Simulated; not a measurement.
## EuN: pressure and energy less free atoms against volume scale

All results are calculated. Periodic Kohn-Sham DFT of a crystal at fixed atoms, scaled to volume_scale times the given cell; pressure positive in compression, energy less spherical unpolarised free atoms, largest_vzz the field gradient of largest size among the nuclei.

The cell before it is scaled or strained (space group Fm-3m, No. 225):
```
EuN
1.0
      0.0000     2.5070     2.5070
      2.5070     0.0000     2.5070
      2.5070     2.5070     0.0000
Eu N
1 1
Direct
  0.00000 0.00000 0.00000
  0.50000 0.50000 0.50000
```

Settings of every row: method all-electron LAPW; functional PBE; relativity scalar; k mesh 11x11x11; filling fermi-dirac; smearing width 0.03 eV; basis error target 0.5 meV/atom; nucleus gaussian.

Atom:
| element | start moment (bohr magneton) |
| --- | --- |
| Eu | 7 |
| N | 0 |

Limits: no spin-orbit coupling on heavy atoms; open f shell, the state may not be the lowest; with one magnetic atom in the cell only parallel moments are possible.

| row | volume scale | V (Å³/atom) | pressure (GPa) | energy less free atoms (eV/atom) |
| --- | --- | --- | --- | --- |
| 1 | 0.9405 | 14.819 | 11.001 | -10.2615 |
| 2 | 0.97 | 15.284 | 6.267 | -10.2863 |
| 3 | 1 | 15.757 | ? | ? |
| 4 | 1.03 | 16.229 | -1.285 | -10.2999 |
| 5 | 1.06 | 16.702 | -4.282 | -10.2916 |

Cell moment is 6 bohr magneton in every row.

Question: what pressure and energy less free atoms should row 3 give?

Worked fit of pressure. Take u = (V_r/V)^(2/3) − 1 with V_r = 15.756 Å³ an atom, which is twice the finite (Eulerian) strain; such expansions in the strain, on which the Birch-Murnaghan equation of state is built, carry the rest volume and the bulk modulus. The shown rows have u = 0.04172, 0.02048, -0.01953, -0.03813. Least squares give pressure = 2.1926 + 189.279 × u + 518.43 × u² GPa; a straight line predicts inner rows, each left out in turn, worse (root mean square 0.48 against 0.051 GPa). The rows lie off it by 0.009, -0.019, 0.021, -0.011 (root mean square 0.016 GPa). The withheld row has u = -4e-05, so the fit gives 2.1926 + 189.279 × (-4e-05) + 518.43 × (-4e-05)² = 2.185 GPa.

The calculation gave 2.209 GPa. The fit lies 0.024 GPa (1.1 % of the value, 0.16 % of the column's range) below it; its largest miss of a shown row is 0.021 GPa.

Worked fit of energy less free atoms. Take u = (V_r/V)^(2/3) − 1 with V_r = 15.756 Å³ an atom, which is twice the finite (Eulerian) strain; such expansions in the strain, on which the Birch-Murnaghan equation of state is built, carry the rest volume and the bulk modulus. The shown rows have u = 0.04172, 0.02048, -0.01953, -0.03813. Least squares give energy less free atoms = −10.29865 + 0.3283 × u + 13.468 × u² eV/atom; a straight line predicts inner rows, each left out in turn, worse (root mean square 0.012 against 6e-05 eV/atom). All shown rows lie on it to the printed digit. The withheld row has u = -4e-05, so the fit gives −10.29865 + 0.3283 × (-4e-05) + 13.468 × (-4e-05)² = -10.2987 eV/atom.

The calculation gave -10.2987 eV/atom. The fit meets it to the printed digit.

Time and hardware: 5 timed runs behind this (inputs of 2 atoms) took 53 to 74 s of wall time each (median 54 s), on one thread of Arm Neoverse V2. Launch command: `dft run input.yaml --threads 1 --pin off --max-ram 3072MiB --backend cpu --events-out ev --progress --plain --runs-dir out`. The hosts were shared with other jobs. The program was a development build.
